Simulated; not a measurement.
The system is NiSe (Sederholmite).

```
Se Ni
1.0
     3.66130    0.00000    0.00000
    -1.83065    3.17078    0.00000
     0.00000    0.00000    5.35620
Se Ni
2 2
Cartesian
  1.8307 1.0569 4.0171
  0.0000 2.1139 1.3391
  0.0000 0.0000 2.6781
  0.0000 0.0000 0.0000
```

```yaml
Program: an electronic-structure code
Task: relaxation of cell and atoms
Functional: LDA
Potentials_or_basis: built-in PAW
Cutoff: "420 eV (not typed: the program's choice for these potentials)"
k_mesh: 8 × 8 × 5
Occupations: fermi-dirac, width 0.05 eV
Spin: collinear spin, ferromagnetic start
Starting_moments: "[0.0, 0.0, 1.0, 1.0] μB"
```

At the start: volume 15.55 Å³/atom.

Task: Where does the relaxation end?

Result: It ends after 5 steps and the volume is 14.32 Å³/atom (-7.9 %); space group P6_3/mmc (No. 194, to 0.05 Å); moment 0.00 μB per cell.

The path:
```
step  energy change (eV)  largest force (eV/Å)  volume (Å³)
   1              0.0000                0.0000        62.18
   2             -0.1796                0.0000        58.13
   3             -0.1903                0.0000        57.04
   4             -0.1908                0.0000        57.29
   5             -0.1891                0.0000        57.29
```

Final structure:
```
Se Ni
1.0
     3.61740    0.00000    0.00000
    -1.80870    3.13276    0.00000
     0.00000    0.00000    5.05506
Se Ni
2 2
Direct
  0.66667 0.33333 0.75000
  0.33333 0.66667 0.25000
  0.00000 0.00000 0.50000
  0.00000 0.00000 0.00000
```

Caveat: the plane-wave basis is chosen anew once the cell has moved, so the energies of steps on either side of that aren't comparable; the PAW data sets come from PBE, with cores solved anew for the run's functional, which leaves a small shift of forces and pressure; the starting moments weren't kept.

Time and hardware: the LDA cell relaxation behind this (4 atoms in its input) took 64 s of wall time on 2 threads of Intel Xeon at 2.5 GHz (Skylake/Cascade Lake), with a peak memory of 0.47 GiB. Command: `dft run input.yaml --threads 2 --pin off --max-ram 5120MiB --backend cpu --events-out ev --progress --plain --runs-dir out`. The host was shared, and the program was a development build.
